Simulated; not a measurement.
**Trial inputs on MoP**

The reference input for the program (plane-wave DFT with PAW):

```yaml
crystal:
  lattice:
    - [3.2230000535, 0.0, 0.0]
    - [-1.6115000268, 2.7911999227, 0.0]
    - [0.0, 0.0, 3.191]
  atoms:
    - { symbol: Mo, position: [0.0, 0.0, 0.0] }
    - { symbol: P, position: [0.3333333333, 0.6666666667, 0.5] }
basis:
  ecutwfc: 420
kpoints:
  mp_grid: { grid: [6, 6, 4] }
hamiltonian:
  xc: pbe
scf:
  occupations: { method: gaussian, width: 0.1 }
output:
  forces: true
  stress: true
  eigenvalues: true
```

Command:

```bash
dft run input.yaml --threads 1 --pin off --max-ram 1331MiB --backend cpu --events-out ev --progress --plain --runs-dir out
```

The run converges in 6 SCF iterations on 21 irreducible k-points: pressure 2.89 GPa, no gap.

These settings were drawn at random to show what each does; none of the numbers is a converged property of the crystal. Each trial's input is given as a difference from the reference's; energies are extrapolated to zero smearing where there is one, and pressure is positive in compression.

Trial 1:

```diff
 kpoints:
-  mp_grid: { grid: [6, 6, 4] }
+  mp_grid: { kspacing: 0.32 }
 hamiltonian:
-  xc: pbe
+  xc: pbesol
 scf:
-  occupations: { method: gaussian, width: 0.1 }
+  occupations: { method: fixed }
+  convergence: { dr2_threshold: "1e-6 eV" }
+  max_iter: 88
```

What does the program give?

The program refuses the input:

```text
Error: inconsistent input (scf.occupations.method, magnetization): a σ = 0 step fill (method: fixed, or a smearing width below the step floor) cannot realise an odd electron count (19) without a locked total moment — the per-k integer fill puts the same N_el/2 bands in each spin channel …
```

Next try, with these keys changed back:

```diff
 scf:
-  occupations: { method: fixed }
+  occupations: { method: gaussian, width: 0.1 }
```

The run converges in 6 SCF iterations on 40 irreducible k-points: pressure -3.73 GPa, no gap. It warns that the SCF threshold is loose for the forces; that the SCF threshold is loose for the stress.

Trial 2:

```diff
 crystal:
   lattice:
-    - [3.2230000535, 0.0, 0.0]
-    - [-1.6115000268, 2.7911999227, 0.0]
-    - [0.0, 0.0, 3.191]
+    - [3.4249486253, 0.0, 0.0]
+    - [-1.7124743127, 2.9660925162, 0.0]
+    - [0.0, 0.0, 3.3909434943]
 basis:
-  ecutwfc: 420
+  ecutwfc: "0.4 keV"
 kpoints:
-  mp_grid: { grid: [6, 6, 4] }
+  mp_grid: { grid: [3, 6, 4] }
 scf:
-  occupations: { method: gaussian, width: 0.1 }
+  occupations: { method: tetrahedron_uncorrected }
+  max_iter: 83
 output:
+  populations: true
```

How does this run end?

The program refuses the input:

```text
Error: YAML parse error: error: line 10 column 12: unknown unit factor `keV`
```

Next try, with these keys changed back:

```diff
 basis:
-  ecutwfc: "0.4 keV"
+  ecutwfc: 420
```

The run converges in 6 SCF iterations on 24 irreducible k-points: energy 355 meV per atom above the reference, pressure -24.27 GPa, largest force 0.063 eV/Å, no gap. It warns that the printed bands weren't solved further after the SCF; that the mesh lowers the symmetry.

Trial 3:

```diff
 basis:
-  ecutwfc: 420
+  ecutwfc: 530
```

How does this run end?

The run converges in 6 SCF iterations on 21 irreducible k-points: energy 0.71 meV per atom below the reference, pressure 2.88 GPa, no gap.

Trial 4:

```diff
 basis:
-  ecutwfc: 420
+  ecutwfc: 190
 hamiltonian:
-  xc: pbe
+  xc: revpbe
 scf:
-  occupations: { method: gaussian, width: 0.1 }
+  occupations: { method: tetrahedron }
+magnetization:
+  spin_polarized: true
+  initial_magnetization: 4.0
+  spin_locking: { lock_magnetization: hard }
```

What does the program give?

The run converges in 9 SCF iterations on 21 irreducible k-points: pressure 63.62 GPa (unreliable at so low a cutoff), no gap, cell moment 4.00 μB. It warns that the printed bands weren't solved further after the SCF; that the cutoff lies under the recommended one, 420 eV for these potentials; that the state wasn't tested for a lower one; that the SCF threshold is loose for the stress; that forces and stress under tetrahedra may miss the energy's slope.

Trial 5 (one atom moved):

```diff
 crystal:
   atoms:
-    - { symbol: Mo, position: [0.0, 0.0, 0.0] }
+    - { symbol: Mo, position: [0.0620539859, 0.0, 0.0] }
 basis:
-  ecutwfc: 420
+  ecutwfc: 500
 kpoints:
-  mp_grid: { grid: [6, 6, 4] }
+  mp_grid: { grid: [3, 3, 2] }
 hamiltonian:
-  xc: pbe
+  xc: r2scan
+  hubbard: { sites: [{ species: Mo, l: d, u_eff: 3.8 }] }
 scf:
-  occupations: { method: gaussian, width: 0.1 }
+  occupations: { method: tetrahedron_uncorrected }
```

How does this run end?

The run converges in 10 SCF iterations on 10 irreducible k-points: pressure 12.12 GPa, largest force 2.605 eV/Å, no gap. It warns that the printed bands weren't solved further after the SCF; that the count of filled bands differs between k-points. Under a U the state reached may not be the lowest.

Trial 6:

```diff
 hamiltonian:
-  xc: pbe
+  xc: blyp
 scf:
-  occupations: { method: gaussian, width: 0.1 }
+  occupations: { method: tetrahedron, width: 0.05 }
+  algorithm: density_mixing
+  max_iter: 95
 output:
-  stress: true
+  stress: false
```

What happens?

The run converges in 7 SCF iterations on 21 irreducible k-points: no gap. It warns that the printed bands weren't solved further after the SCF; that the smearing width isn't read; that forces and stress under tetrahedra may miss the energy's slope.

Trial 7:

```diff
 crystal:
   atoms:
-    - { symbol: Mo, position: [0.0, 0.0, 0.0] }
+    - { symbol: Mo, position: [0.0, 0.0, 0.0], spin: 4.0 }
 basis:
-  ecutwfc: 420
+  ecutwfc: "14 Ha"
+  ecutrho_ratio: 10
 hamiltonian:
-  xc: pbe
+  xc: lda
 scf:
-  occupations: { method: gaussian, width: 0.1 }
+  occupations: { method: tetrahedron_uncorrected }
+  lower_state_search: "off"
 output:
+  populations: true
+magnetization:
+  spin_polarized: true
+  magnetic_field: 1
```

What happens?

The run converges in 17 SCF iterations on 21 irreducible k-points: pressure -5.84 GPa, no gap, cell moment 0.00 μB (in the typed magnetic field). It warns that the printed bands weren't solved further after the SCF; that the cutoff lies under the recommended one, 420 eV for these potentials; that the starting moments were lost.

Trial 8:

```diff
 scf:
-  occupations: { method: gaussian, width: 0.1 }
+  occupations: { method: cold, width: 0.12 }
+  eigensolver: { kind: davidson, full_accuracy: true }
+  max_iter: 52
```

How does this run end?

The run converges in 5 SCF iterations on 21 irreducible k-points: energy 0.07 meV per atom below the reference, pressure 2.89 GPa, no gap.

Trial 9:

```diff
 basis:
+  ecutrho_ratio: 2
 hamiltonian:
-  xc: pbe
+  xc: pbesol
 scf:
-  occupations: { method: gaussian, width: 0.1 }
+  occupations: { method: fermi_dirac, width: "0.01 Ry" }
+  n_extra_bands: 5
+  max_iter: 62
 output:
+  dos: { method: smearing }
```

What happens?

The run converges in 6 SCF iterations on 21 irreducible k-points: pressure -3.38 GPa, no gap. It warns that the density cutoff lies under the recommended one.

Trial 10 (origin moved):

```diff
 crystal:
   atoms:
-    - { symbol: Mo, position: [0.0, 0.0, 0.0] }
-    - { symbol: P, position: [0.3333333333, 0.6666666667, 0.5] }
+    - { symbol: Mo, position: [0.912, 0.396, 0.728] }
+    - { symbol: P, position: [1.2453333333, 1.0626666667, 1.228] }
 basis:
-  ecutwfc: 420
+  ecutwfc: "28 Ry"
 hamiltonian:
-  xc: pbe
+  xc: rpbe
 scf:
-  occupations: { method: gaussian, width: 0.1 }
+  occupations: { method: methfessel_paxton, width: 0.38 }
```

What happens?

The run converges in 6 SCF iterations on 21 irreducible k-points: pressure 5.80 GPa, no gap. It warns that the cutoff lies under the recommended one, 420 eV for these potentials.

Trial 11 (atoms moved):

```diff
 crystal:
   atoms:
-    - { symbol: Mo, position: [0.0, 0.0, 0.0] }
-    - { symbol: P, position: [0.3333333333, 0.6666666667, 0.5] }
+    - { symbol: Mo, position: [0.0025345077, 0.0103219711, -0.0012867385] }
+    - { symbol: P, position: [0.3199738399, 0.652075878, 0.4887665338] }
-basis:
-  ecutwfc: 420
+basis: {}
 kpoints:
-  mp_grid: { grid: [6, 6, 4] }
+  mp_grid: { grid: [3, 3, 1] }
 hamiltonian:
-  xc: pbe
+  xc: lda
+relax:
+  adjacent_minimum: "off"
+  f_tol: 0.005
+  max_steps: 30
```

What happens?

The relaxation ends after 5 steps and 31 SCF iterations, 4.90 meV per atom in free energy under its start, at 14.35 Å³/atom: pressure 2.86 GPa, largest force 0.004 eV/Å, no gap. It warns that the SCF threshold is loose for the stress.

Trial 12:

```diff
 scf:
+  lower_state_search: true
+  max_iter: 83
```

What happens?

The program refuses the input:

```text
Error: YAML parse error: error: line 17 column 3: unknown variant `true`, expected one of off, light, standard, full
```

Run times: 12 of the runs behind this (inputs of 2 atoms) took 1.9 to 7 s of wall time each (median 2.6 s), on one thread (processor not recorded). For example: RPBE single point, 2.1 s; BLYP single point, 2.2 s; PBEsol single point (2 runs), 2.4 to 2.7 s each; revPBE single point, 3.1 s; r2SCAN+U single point, 6.6 s; LDA single point, 7 s. The times give a sense of scale, and aren't a controlled comparison. The program was a development build.
